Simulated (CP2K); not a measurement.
## TiSi under changes of volume

One of the cells (14.684 Å³/atom); the others are scaled copies at fixed shape and fractional positions:

```
Ti Si
1.0
     3.79895    0.00000    0.00000
     0.00000    2.80027    0.00000
     0.00000    0.46896    2.76073
Ti Si
1 1
Direct
  0.00000 0.04484 0.04484
  0.50000 0.55666 0.55666
```

The cell comes from a database or a generator and needn't be the stable form of this composition.

| Item | Value |
| --- | --- |
| Program | CP2K 2026.2 |
| Functional | PBE |
| Potentials or basis | POTENTIAL_UZH Ti GTH-PBE-q12, Si GTH-PBE-q4; TZVP-MOLOPT-PBE-GTH basis |
| Density cutoff | 6123 eV |
| k mesh | 7 × 10 × 10 |
| Occupations | fermi-dirac, width 0.05 eV |
| Spin | no spin polarisation |

```tsv
volume (Å³/atom)	energy over the lowest point (meV/atom)	pressure (GPa)	largest force (eV/Å)
13.803	?	?	?
14.097	9.59	5.8	0.084
14.391	2.10	2.6	0.079
14.684	0.00	-0.3	0.074
14.978	2.93	-2.9	0.069
15.272	10.01	-5.2	0.035
15.566	21.54	-7.3	0.031
```

Problem. What does the run at 13.803 Å³/atom give?

Solution. Energy over the lowest point 23.40 meV/atom; pressure 9.3 GPa; largest force 0.088 eV/Å.

Worked out: A Birch-Murnaghan fit of order 3 (a polynomial in V^(-2/3)) to the other rows has its minimum at 14.66 Å³/atom with B0 = V·E''(V) = 134 GPa and B' = 3.4 at fixed shape and positions, which overstates the stiffness. It gives 22.89 meV/atom at 13.803 Å³/atom, against the run's 23.40, and -dE/dV = 8.9 GPa, against 9.3.

Energies are extrapolated to zero smearing.

Caveats: the basis of atomic orbitals isn't converged, which shifts pressures, moduli and gaps.

Timing: 7 timed runs behind this (PBE single point; inputs of 2 atoms) took 52 to 63 s of wall time each (median 55 s), on one thread of Arm Neoverse V2. Launch command: `OMP_NUM_THREADS=1 cp2k.psmp -i tisi_eos.inp -o tisi_eos.out`. The hosts were shared with other jobs, which can slow a run.
